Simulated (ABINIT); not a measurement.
CoMo:

```
Mo Co
1.0
     2.69493    0.00000    0.00000
    -1.34746    2.33388    0.00000
     0.00000    0.00000    4.18362
Mo Co
1 1
Direct
  0.33333 0.66667 0.00000
  0.66667 0.33333 0.50000
```

The cell comes from a database or a generator and needn't be the stable form of this composition.

- Program: ABINIT 10.8.3 (patched build)
- Task: relaxation of cell and atoms
- Functional: PBEsol
- Potentials or basis: JTH PAW PBE v2.0
- Cutoff: 707 eV
- k mesh: 9 × 9 × 6
- Occupations: fermi-dirac, width 0.05 eV
- Spin: collinear spin, ferromagnetic start
- Starting moments: [1.0, 2.0] μB

At the start: pressure -6.8 GPa; volume 13.16 Å³/atom.

Q: Where does the relaxation end?

A: Over 7 steps the energy falls by 8.6 meV/atom and the volume is 12.78 Å³/atom (-2.9 %); space group P-6m2 (No. 187, to 0.05 Å); moment 0.29 μB per cell.

The path:
```csv
step,energy change (eV),largest force (eV/Å),pressure (GPa),volume (Å³)
1,0.0000,0.0000,-6.83,26.31
2,-0.0156,0.0000,-2.10,25.77
3,-0.0171,0.0000,0.22,25.53
4,-0.0171,0.0000,0.01,25.55
5,-0.0171,0.0000,-0.05,25.56
6,-0.0171,0.0000,-0.03,25.56
7,-0.0171,0.0000,-0.01,25.56
```

Final structure:
```
CELL_PARAMETERS angstrom
2.66618 0.00000 0.00000
-1.33309 2.30898 0.00000
0.00000 0.00000 4.15113
ATOMIC_POSITIONS crystal
Mo 0.33333 0.66667 0.00000
Co 0.66667 0.33333 0.50000
```

Caveat: small starting moments can end in a higher magnetic state in this program; the PAW data sets were made with another functional, which shifts forces and pressure a little.

A run of the PBEsol cell relaxation behind this (2 atoms in its input) took 4.9 min of wall time on 4 MPI ranks of Arm Neoverse V2. The command was `mpirun --bind-to none -np 4 abinit run.abi > log 2>&1`. The host was shared with other jobs.
